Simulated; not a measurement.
# CaH4SO6: field gradients at two levels of theory

Cell: a Materials Project structure (computed, not necessarily an observed phase), taken as it stands.

Space group C2/c (No. 15); a = 6.4107, b = 15.0855, c = 5.7642 Å, β = 114.23°.

| site | Wyckoff | site symmetry | x | y | z |
| --- | --- | --- | --- | --- | --- |
| Ca | 4e | 2 | 0.5000 | 0.8299 | 0.2500 |
| H3 | 8f | 1 | 0.7459 | 0.9933 | 0.5900 |
| H7 | 8f | 1 | 0.2500 | 0.0900 | 0.2424 |
| S | 4e | 2 | 0.5000 | 0.3286 | 0.2500 |
| O13 | 8f | 1 | 0.8025 | 0.8846 | 0.0842 |
| O14 | 8f | 1 | 0.4141 | 0.7276 | 0.9048 |
| O17 | 8f | 1 | 0.7072 | 0.0700 | 0.0809 |

One atom of each set is listed; the run and its k-mesh use a cell of 24 atoms with edges of 8.20, 8.20, 5.76 Å.

First run. Level of theory: DFT, PBE, plane waves and PAW, scalar-relativistic, 420 eV cutoff, Γ-centred 4×4×4 k-points, Fermi–Dirac smearing 0.02 eV.

| site | V_zz (10²¹ V/m²) | η |
| --- | --- | --- |
| Ca | -1.91 | 0.75 |
| H3 | 3.58 | 0.14 |
| H7 | 3.37 | 0.15 |
| S | 0.33 | 0.47 |
| O13 | 13.39 | 0.06 |
| O14 | 13.46 | 0.09 |
| O17 | -14.74 | 0.73 |

Second run. The same atoms and settings, except that the functional is r2SCAN and the cutoff is 500 eV.

Problem. What does the second run give?

Solution. 

```
site    V_zz     η  change of V_zz
  Ca   -1.97  0.80           -0.06
  H3    3.49  0.14           -0.09
  H7    3.28  0.15           -0.09
   S    0.25  0.43           -0.08
 O13   13.85  0.05           +0.46
 O14   13.89  0.08           +0.43
 O17  -14.99  0.74           -0.25
```

The largest change of V_zz is on O13, from 13.39 to 13.85. In per cent, |V_zz| changes by +3 on Ca, -3 to -2 on H, +2 to +3 on O (all sites that start above 0.5).

The lattice is static: at room temperature water may turn and average the couplings of its hydrogen.
For the first run: The largest force is 0.3 eV/Å, so the atoms aren't at the calculated equilibrium and relaxing them would move these values.
For the second run: The largest force is 0.6 eV/Å, so the atoms aren't at the calculated equilibrium and relaxing them would move these values.

Cost: of two timed runs behind this (inputs of 24 atoms), the shorter took 41 s of wall time and the longer 81 s, on one thread of Arm Neoverse V2. Launch command: `dft run input.yaml --threads 1 --pin off --max-ram 2560MiB --backend cpu --events-out ev --progress --plain --runs-dir out`. The hosts were shared, and the program was a development build.
